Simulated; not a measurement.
Crystal: Sr2NiWO6.

```xyz
10
Lattice="-2.7786 2.7786 3.9566 2.7786 -2.7786 3.9566 2.7786 2.7786 -3.9566" Properties=species:S:1:pos:R:3 pbc="T T T"
W     0.0000    0.0000    3.9566
Sr    2.7786    0.0000    1.9783
Sr    0.0000    2.7786    1.9783
Ni    0.0000    0.0000    0.0000
O     0.0000    0.0000    5.8953
O     0.0000    0.0000    2.0178
O     1.2615    3.9511    0.0000
O     1.1725    1.5171    3.9566
O     1.5171   -1.1725    3.9565
O     1.6060    1.2615    0.0000
```

```yaml
Program: an electronic-structure code
Task: relaxation of cell and atoms
Functional: PBEsol
Dispersion: D4
Potentials_or_basis: built-in PAW
Cutoff: "420 eV (not typed: the program's choice for these potentials)"
k_mesh: 7 × 7 × 7
Occupations: fermi-dirac, width 0.05 eV
Spin: collinear spin, ferromagnetic start
Starting_moments: "[0.0, 0.0, 0.0, 1.0, 0.0, 0.0, 0.0, 0.0, 0.0, 0.0] μB"
```

At the start: volume 12.22 Å³/atom.

Task: Where does the relaxation end?

Result: It ends after 8 steps and the volume is 11.85 Å³/atom (-3.0 %); space group I4/m (No. 87, to 0.05 Å); moment 2.00 μB per cell.

Step by step:
| step | energy change (eV) | largest force (eV/Å) | volume (Å³) |
| --- | --- | --- | --- |
| 1 | 0.0000 | 0.3994 | 122.18 |
| 2 | -0.0725 | 0.2660 | 118.80 |
| 3 | -0.0793 | 0.0783 | 118.55 |
| 4 | -0.0812 | 0.0301 | 118.55 |
| 5 | -0.0814 | 0.0037 | 118.63 |
| 6 | -0.0693 | 0.0038 | 118.63 |
| 7 | -0.0699 | 0.0006 | 118.50 |
| 8 | -0.0694 | 0.0006 | 118.50 |

Final structure:
```cif
data_structure
_symmetry_space_group_name_H-M 'P 1'
_symmetry_Int_Tables_number 1
_cell_length_a 5.5279
_cell_length_b 5.5279
_cell_length_c 5.5279
_cell_angle_alpha 120.516
_cell_angle_beta 120.516
_cell_angle_gamma 89.108
_cell_volume 118.50
loop_
_atom_site_label
_atom_site_type_symbol
_atom_site_fract_x
_atom_site_fract_y
_atom_site_fract_z
_atom_site_occupancy
W1 W 0.50000 0.50000 0.00000 1
Sr1 Sr 0.25000 0.75000 0.50000 1
Sr2 Sr 0.75000 0.25000 0.50000 1
Ni1 Ni 0.00000 0.00000 0.00000 1
O1 O 0.74346 0.74346 0.00000 1
O2 O 0.25654 0.25654 0.00000 1
O3 O 0.70481 0.21754 0.92235 1
O4 O 0.78246 0.70481 0.48727 1
O5 O 0.29519 0.78246 0.07765 1
O6 O 0.21754 0.29519 0.51273 1
```

Caveat: the plane-wave basis is chosen anew once the cell has moved, so the energies of steps on either side of that aren't comparable; the pressure holds a Pulay correction of +0.7 GPa for the finite cutoff; a cell with one magnetic atom can't hold antiferromagnetic order, which such compounds often take; the PAW data sets come from PBE, with cores solved anew for the run's functional, which leaves a small shift of forces and pressure.

Run time: the PBEsol+D4 cell relaxation behind this (10 atoms in its input) took 1.8 min of wall time on 4 threads of Arm Neoverse V2, with a peak memory of 0.89 GiB. Command: `dft run input.yaml --threads 4 --pin off --max-ram 11264MiB --backend cpu --events-out ev --progress --plain --runs-dir out`. The host was shared, so the time is rough. The program was a development build.
